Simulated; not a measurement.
CrB (Cmcm); field of 600 T on the spins.

```yaml
crystal:
  lattice:
    - [1.48450, -3.92900, 0.00000]
    - [1.48450, 3.92900, 0.00000]
    - [0.00000, 0.00000, 2.93200]
  atoms:
    - { symbol: Cr, position: [0.85550, 0.14450, 0.25000] }
    - { symbol: Cr, position: [0.14450, 0.85550, 0.75000] }
    - { symbol: B, position: [0.56500, 0.43500, 0.25000] }
    - { symbol: B, position: [0.43500, 0.56500, 0.75000] }
```

The geometry is a structure as deposited in COD, held fixed and not relaxed.

Settings: PBE, 10×10×10 k mesh, Fermi–Dirac smearing of 0.1 eV. PAW means the program on its default frozen-core files. Site moments are integrated in spheres about the atoms. Start moments (μB): Cr1 0.05, Cr2 0.05.

Iteration by iteration:

```csv
iteration,Harris–Foulkes energy less the last (meV),density residual (eV),M (μB),∫|m| (μB)
1,-9231.243,4.4e+01,0.1036,0.1036
2,-1508.545,7.1e+00,0.1379,0.1382
3,-139.373,3.1e-01,0.1751,0.1769
4,-111.189,3.3e-01,0.1828,0.1864
5,-4.209,1.6e-02,0.2011,0.2064
6,-0.974,2.4e-03,0.2120,0.2190
7,1.301,1.4e-04,0.2225,0.2310
8,0.882,9.5e-05,0.2288,0.2382
9,0.215,4.2e-05,0.2523,0.2651
10,0.099,3.3e-05,0.2690,0.2847
11,-0.014,1.3e-04,0.2946,0.3152
12,0.007,1.9e-06,0.3011,0.3230
13,0.000,8.5e-08,0.3021,0.3243
14,0.000,1.2e-08,0.3023,0.3245
15,0.000,3.4e-10,0.3023,0.3246
16,0.000,3.3e-12,0.3023,0.3246
```

Site moments (μB): Cr1 0.14, Cr2 0.14, B3 0.00, B4 0.00. Cell moment 0.30 μB.

The runs typed with the search for lower states off end where their start leads. None of this fixes the real material's magnetic order: only patterns that fit the cell were computed, at zero temperature, with a functional that can overstate moments.

Cost: the run behind this (4 atoms in its input) took 11 s of wall time on 2 threads of Intel Xeon Platinum 8488C (Sapphire Rapids), with a peak memory of 0.54 GiB. Launch command: `dft run input.yaml --threads 2 --pin off --max-ram 6144MiB --backend cpu --events-out ev --progress --plain --runs-dir out`. The host was shared, so the time is rough. The program was a development build.
